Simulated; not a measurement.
**SrC$_{2}$: how the free axis answers a strain**

SrC$_{2}$, I4/mmm, a = 4.123 Å, c = 6.806 Å. The structure is a COD entry; whether it is the stable form wasn't checked. The program: PBE, PAW, 420 eV, Γ-centred 8×8×4 mesh on 6 atoms, Gaussian smearing 0.02 eV; no spin polarisation. Series: uniaxial strain along a, with b, c and atoms relaxed; x is the strain in per cent. y is the change of c in per cent of 6.806 Å.

| x (%) | y (%) |
| --- | --- |
| -6.0 | ? |
| -4.0 | 0.21 |
| -2.0 | 0.12 |
| 0.0 | 0.00 |
| 2.0 | -0.15 |
| 4.0 | -0.31 |
| 6.0 | -0.49 |

Problem. Fit y = c1 x + c2 x² to the other rows, say what c1 measures, and predict the missing y.

Solution. Least squares on the rows shown. y = −0.06491 x − 0.002902 x². So −c1 = 0.065 is Poisson's ratio for this pair of axes. Along b the same runs (not shown) give 0.30. At x = -6.0 the fit asked for gives 0.28 %. The run gave 0.28 %, the same to the digits shown.

Run times: 14 of the runs behind this (inputs of 6 atoms) took 5.6 to 88 s of wall time each (median 30 s), on one thread (processor not recorded). The program was a development build.
